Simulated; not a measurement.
# CrN: changes ranked by their effect on the pressure

```yaml
crystal:
  lattice:
    - [0.00000, 2.07200, 2.07200]
    - [2.07200, 0.00000, 2.07200]
    - [2.07200, 2.07200, 0.00000]
  atoms:
    - { symbol: Cr, position: [0.00000, 0.00000, 0.00000] }
    - { symbol: N, position: [0.50000, 0.50000, 0.50000] }
```

Atoms are numbered in the order listed.

The cell is COD entry 1010974, as deposited and not checked against the literature; nothing was relaxed.

Other magnetic orders may lie lower; this is the state that the run reached.

All numbers below come from DFT, PBE, all-electron LAPW, scalar-relativistic.

Sampling and basis: a Γ-centred 14×14×14 k mesh, Fermi–Dirac smearing of 0.05 eV, basis error target 0.5 meV/atom, spin-polarised from start moments Cr1 3 μB.

In this reference run the pressure is 0.2 GPa (positive in compression). Each change below is made alone, on the same k mesh, with fractional coordinates held unless an atom is moved; x, y and z are the Cartesian axes.

(1) Order the changes by the shift of the pressure, most negative first.
A. volume scaled by 0.98
B. xy engineering shear strain of +1 %
C. atom 2 (N) moved by (0.0000, 0.0000, 0.0800) Å
D. volume scaled by 1.02

Answers

(1) D (-3.1 GPa), B (0.0 GPa), C (+0.9 GPa), A (+4.1 GPa).

Timing: 5 timed runs behind this (inputs of 2 atoms) needed 65 s to 3.2 min of wall time each (median 76 s), on one thread (processor not recorded). The program was a development build.
